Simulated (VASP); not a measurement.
# ScAl (P4/mmm) in VASP: further runs

The runs below take ScAl through single point, with PBE.

Everything below comes from runs of VASP 6.6.1. Logs are shortened: lines on timing, memory, paths and dates and some standing lists are left out, and cuts for length are marked.

## (1) The cell of the first run

The structure is tetragonal, space group P4/mmm (No. 123). Conventional cell: a = 3.421 Å, b = 3.421 Å, c = 3.370 Å, α = 90.00°, β = 90.00°, γ = 90.00°. Sc (site symmetry 4/mmm) has 8 Al at 2.95 Å and 2 Sc at 3.37 Å as nearest neighbours. Al (site symmetry 4/mmm) is surrounded by 8 Sc at 2.95 Å and 2 Al at 3.37 Å.

The cell comes from a database or a generator and needn't be the stable form of this composition.

## (2) Single point, PBE (strain +0.015 along x and y, +0.000 along z, atoms carried along)

Input file INCAR:

```
SYSTEM = ScAl
PREC = Accurate ; ENCUT = 520
EDIFF = 1E-6 ; ISMEAR = 0
SIGMA = 0.15 ; LREAL = .FALSE.
LASPH = .TRUE. ; NELM = 100
ALGO = Fast ; ISIF = 2
LWAVE = .FALSE. ; LCHARG = .FALSE.
GGA = PE ; NBANDS = 14
```

Input file KPOINTS:

```
regular mesh
0
G
  14 14 14
  0 0 0
```

Input file POSCAR:

```
ScAl
1.0
    3.4209042045      0.0000000000      0.0000000000
    0.0000000000      3.4209042045      0.0000000000
    0.0000000000      0.0000000000      3.3703489700
Sc Al
1 1
Direct
    0.5000000000      0.5000000000      0.5000000000
    0.0000000000      0.0000000000      0.0000000000
```

Potentials or basis: VASP PAW PBE potentials, release 64 (Sc_sv, Al).

Command:

```bash
$ cat potpaw_PBE.64/Sc_sv/POTCAR potpaw_PBE.64/Al/POTCAR > POTCAR
$ mpirun -np 1 vasp_std > vasp.out
```

OUTCAR:

```text
SYSTEM = ScAl
   PREC = Accurate
   ENCUT = 520
   EDIFF = 1E-6
   ISMEAR = 0
   LREAL = .FALSE.
   LASPH = .TRUE.
   NELM = 100
   ISIF = 2
   GGA = PE

 ion  position               nearest neighbor table
   1  0.500  0.500  0.500-   2 2.95   2 2.95   2 2.95   2 2.95   2 2.95   2 2.95   2 2.95   2 2.95

   2  0.000  0.000  0.000-   1 2.95   1 2.95   1 2.95   1 2.95   1 2.95   1 2.95   1 2.95   1 2.95

  LATTYP: Found a simple tetragonal cell.
 ALAT       =     3.4209042045
 C/A-ratio  =     0.9852216749

  Lattice vectors:

 A1 = (   3.4209042045,   0.0000000000,   0.0000000000)
 A2 = (   0.0000000000,   3.4209042045,   0.0000000000)
 A3 = (   0.0000000000,   0.0000000000,   3.3703489700)

Analysis of symmetry for initial positions (statically):
=====================================================================
 Subroutine PRICEL returns:
 Original cell was already a primitive cell.

 Routine SETGRP: Setting up the symmetry group for a
 simple tetragonal supercell.

 Subroutine GETGRP returns: Found 16 space group operations
 (whereof 16 operations were pure point group operations)
 out of a pool of 16 trial point group operations.

The static configuration has the point symmetry D_4h.

Analysis of symmetry for dynamics (positions and initial velocities):
=====================================================================
 Subroutine PRICEL returns:
 Original cell was already a primitive cell.

 Routine SETGRP: Setting up the symmetry group for a
 simple tetragonal supercell.

 Subroutine GETGRP returns: Found 16 space group operations
 (whereof 16 operations were pure point group operations)
 out of a pool of 16 trial point group operations.

The dynamic configuration has the point symmetry D_4h.

 Subroutine INISYM returns: Found 16 space group operations
 (whereof 16 operations are pure point group operations),
 and found     1 'primitive' translations

----------------------------------------------------------------------------------------

                                     Primitive cell

  volume of cell :      39.4418

  direct lattice vectors                    reciprocal lattice vectors
     3.420904205  0.000000000  0.000000000     0.292320375  0.000000000  0.000000000
     0.000000000  3.420904205  0.000000000     0.000000000  0.292320375  0.000000000
     0.000000000  0.000000000  3.370348970     0.000000000  0.000000000  0.296705181

  length of vectors
     3.420904205  3.420904205  3.370348970     0.292320375  0.292320375  0.296705181

  position of ions in fractional coordinates (direct lattice)
     0.500000000  0.500000000  0.500000000
     0.000000000  0.000000000  0.000000000
[... 92 lines left out ...]
   ISMEAR =     0;   SIGMA  =   0.15  broadening in eV -4-tet -1-fermi 0-gaus
   EFERMI_NEDOS =   21; number of points for ismear=-14 and -15
   IALGO  =     68    algorithm
   IMIX   =      4    mixing-type and parameters
     AMIX     =   0.40;   BMIX     =  1.00
     AMIX_MAG =   1.60;   BMIX_MAG =  1.00
  volume/ion in A,a.u.               =      19.72       133.08
  Fermi-wavevector in a.u.,A,eV,Ry     =   1.159129  2.190437 18.280531  1.343581
  Thomas-Fermi vector in A             =   2.295725
   LORBIT       =      0    0 simple, 1 ext, 2 COOP (PROOUT), +10 PAW based schemes
   GGA     = PE    functional components
   LHFCALC =     F    Hartree Fock is set to
   AEXX    =    0.0000 exact exchange contribution
   IVDW    =     0    specifies the selected vdW correction
   LEPSILON=     F    determine dielectric tensor
   LRPA    =     F    only Hartree local field effects (RPA)
 non-spin polarized calculation
 RMM-DIIS sequential band-by-band and
 Gauss-broadening in eV      SIGMA  =   0.15
  energy-cutoff  :      520.00
  volume of cell :       39.44
 maximum number of plane-waves:      1080
 NGX is ok and might be reduce to    28
   NGX = 13   NGY = 13   NGZ = 13

 number of electron      13.9999998 magnetization

 Free energy of the ion-electron system (eV)
  ---------------------------------------------------
  ext. energy  EPLUGINS =         0.00000000
  ---------------------------------------------------
  free energy    TOTEN  =       -10.88894357 eV

  energy without entropy =      -10.87928313  energy(sigma->0) =      -10.88411335

 E-fermi :   5.8462     XC(G=0): -10.1924

 val. band max:        5.8380987662   @ k =   0.5000   0.0000   0.3571
 cond. band min:       5.8487161460   @ k =   0.3571   0.0714   0.0000
 fundamental gap:      0.0106173798
 Fermi energy:         5.8462321649

 k-point     1 :       0.0000    0.0000    0.0000
  band No.  band energies     occupation
      1     -43.7141      2.00000
      2     -22.3034      2.00000
      3     -22.3034      2.00000
      4     -22.2869      2.00000
      5      -2.5271      2.00000
      6       5.1930      2.00000
      7       5.2270      2.00000
      8       8.3982      0.00000
      9       8.4723      0.00000
     10       8.4723      0.00000
     11       9.3210      0.00000
     12       9.3210      0.00000
     13       9.6668      0.00000
     14      14.2113      0.00000
[... 377 lines left out ...]
      1     -43.6999      2.00000
      2     -22.4193      2.00000
      3     -22.3492      2.00000
      4     -22.2710      2.00000
      5      -0.3953      2.00000
      6       3.0714      2.00000
      7       5.1175      2.00000
      8       6.4279      0.00000
      9       7.1155      0.00000
     10       8.0291      0.00000
     11       9.2234      0.00000
     12      10.5839      0.00000
     13      12.7323      0.00000
     14      13.0911      0.00000

 [... further k-points ...]

------------------------ aborting loop because EDIFF is reached ----------------------------------------

  FORCE on cell =-STRESS in cart. coord.  units (eV):
  Direction    XX          YY          ZZ          XY          YZ          ZX
  --------------------------------------------------------------------------------------
  -------------------------------------------------------------------------------------
  Total       -0.3755519     -0.3755519     -0.2979180      0.0000000     -0.0000000      0.0000000
  in kB      -15.2554096    -15.2554096    -12.1018185      0.0000000     -0.0000000      0.0000000
  external PRESSURE =     -14.2042125 kB  Pullay stress =       0.0000000 kB

 VOLUME and BASIS-vectors are now :
 -----------------------------------------------------------------------------
  energy-cutoff  :      520.00
  volume of cell :       39.44
      direct lattice vectors                 reciprocal lattice vectors
     3.420904205  0.000000000  0.000000000     0.292320375  0.000000000  0.000000000
     0.000000000  3.420904205  0.000000000     0.000000000  0.292320375  0.000000000
     0.000000000  0.000000000  3.370348970     0.000000000  0.000000000  0.296705181

 POSITION                                       TOTAL-FORCE (eV/Angst)
 -----------------------------------------------------------------------------------
      1.71045      1.71045      1.68517         0.000000      0.000000      0.000000
      0.00000      0.00000      0.00000         0.000000      0.000000      0.000000
 -----------------------------------------------------------------------------------
    total drift:                                0.000000      0.000000      0.000000

  FREE ENERGIE OF THE ION-ELECTRON SYSTEM (eV)
  ---------------------------------------------------
  free  energy   TOTEN  =       -10.8889435722 eV

  energy  without entropy=      -10.8792831284  energy(sigma->0) =      -10.88411335
```

OSZICAR:

```text
N       E                     dE             d eps       ncg     rms          rms(c)
DAV:   1     0.121478009147E+03    0.12148E+03   -0.66569E+03  8296   0.930E+02
DAV:   2    -0.875707561433E+01   -0.13024E+03   -0.12660E+03  8126   0.313E+02
DAV:   3    -0.119798526762E+02   -0.32228E+01   -0.31455E+01 11818   0.604E+01
DAV:   4    -0.120554776371E+02   -0.75625E-01   -0.75555E-01  9696   0.787E+00
DAV:   5    -0.120588812810E+02   -0.34036E-02   -0.34035E-02 12312   0.157E+00    0.703E+00
RMM:   6    -0.108945540842E+02    0.11643E+01   -0.14898E+00  8370   0.135E+01    0.178E+00
RMM:   7    -0.108979274405E+02   -0.33734E-02   -0.74037E-01 10121   0.548E+00    0.858E-01
RMM:   8    -0.108898452530E+02    0.80822E-02   -0.68705E-02  9354   0.303E+00    0.739E-01
RMM:   9    -0.108912536122E+02   -0.14084E-02   -0.58028E-02 10539   0.169E+00    0.270E-01
RMM:  10    -0.108888765639E+02    0.23770E-02   -0.41772E-03 10455   0.786E-01    0.110E-01
RMM:  11    -0.108891724401E+02   -0.29588E-03   -0.25396E-03 10646   0.453E-01    0.809E-02
RMM:  12    -0.108889299076E+02    0.24253E-03   -0.38340E-04 10525   0.244E-01    0.288E-02
RMM:  13    -0.108889454156E+02   -0.15508E-04   -0.14530E-04 11254   0.977E-02    0.486E-02
RMM:  14    -0.108889430171E+02    0.23985E-05   -0.26914E-05 11519   0.507E-02    0.303E-02
RMM:  15    -0.108889435722E+02   -0.55511E-06   -0.41976E-06  9655   0.295E-02
   1 F= -.10888944E+02 E0= -.10884113E+02  d E =-.966044E-02
```

stdout:

```text
POSCAR found type information on POSCAR ScAl
 POSCAR found :  2 types and       2 ions
 scaLAPACK will be used
 LDA part: xc-table for (Slater+PW92), standard interpolation
 POSCAR, INCAR and KPOINTS ok, starting setup
 FFT: planning ... GRIDC
 FFT: planning ... GRID_SOFT
 FFT: planning ... GRID
 WAVECAR not read
 entering main loop
```

Wall time 1.7 min (1 thread of Intel Xeon Platinum 8488C (Sapphire Rapids), shared host); peak memory 0.28 GiB.

What came out:

* Free energy: -10.8889 eV
* Pressure: -1.4 GPa
* Band gap on the k mesh: none (metal or under the smearing width)

## (3) Single point, PBE (strain +0.030 along x and y, +0.000 along z, atoms carried along)

Input file INCAR:

```
PREC = Accurate
ENCUT = 520
EDIFF = 1E-6
ISMEAR = 0
SIGMA = 0.15
LREAL = False
LASPH = True
NELM = 100
ALGO = Fast
ISIF = 2
LWAVE = False
LCHARG = True
GGA = PE
LELF = True
LVHAR = True
NBANDS = 14
```

Input file KPOINTS:

```
Automatic mesh
0
Gamma
  14 14 14
```

Input file POSCAR:

```
ScAl
1.0
    3.4714594391      0.0000000000      0.0000000000
    0.0000000000      3.4714594391      0.0000000000
    0.0000000000      0.0000000000      3.3703489700
Sc Al
1 1
Direct
    0.5000000000      0.5000000000      0.5000000000
    0.0000000000      0.0000000000      0.0000000000
```

Potentials or basis: VASP PAW PBE potentials, release 64 (Sc_sv, Al).

Command:

```bash
$ cat potpaw_PBE.64/Sc_sv/POTCAR potpaw_PBE.64/Al/POTCAR > POTCAR
$ mpirun -np 1 vasp_std > vasp.out
```

It took 1.8 min on 1 thread of Intel Xeon Platinum 8488C (Sapphire Rapids), shared host; peak memory 0.28 GiB.

Results (log left out):

| Item | Value |
| --- | --- |
| Free energy | -10.8699 eV |
| Pressure | -3.4 GPa |
| Band gap on the k mesh | none (metal or under the smearing width) |

Stress tensor (GPa, compression positive):
```
-3.60  0.00  0.00
 0.00 -3.60  0.00
 0.00  0.00 -2.97
```

Levels at points of the mesh, in eV from the Fermi level:
```
           k point  band 3  band 4  band 5  band 6  band 7  band 8  band 9  band 10  band 11  band 12
(0.00, 0.00, 0.00)  -28.23  -28.20   -8.25   -0.62   -0.56    2.43    2.57     2.57     3.26     3.26
(0.50, 0.00, 0.00)  -28.22  -28.19   -5.71   -4.44    0.25    0.60    0.95     2.76     3.41     5.93
(0.50, 0.50, 0.00)  -28.34  -28.18   -4.74   -1.94   -1.94   -0.87    1.60     1.60     3.33     4.46
(0.00, 0.00, 0.50)  -28.22  -28.22   -5.47   -4.38    0.33    0.63    0.63     2.67     3.70     5.93
(0.50, 0.00, 0.50)  -28.34  -28.21   -4.55   -1.89   -1.75   -0.78    1.35     1.41     3.42     4.41
(0.50, 0.50, 0.50)  -28.32  -28.32   -2.42   -2.40   -2.40   -0.74    2.70     2.70     2.79     3.40
```
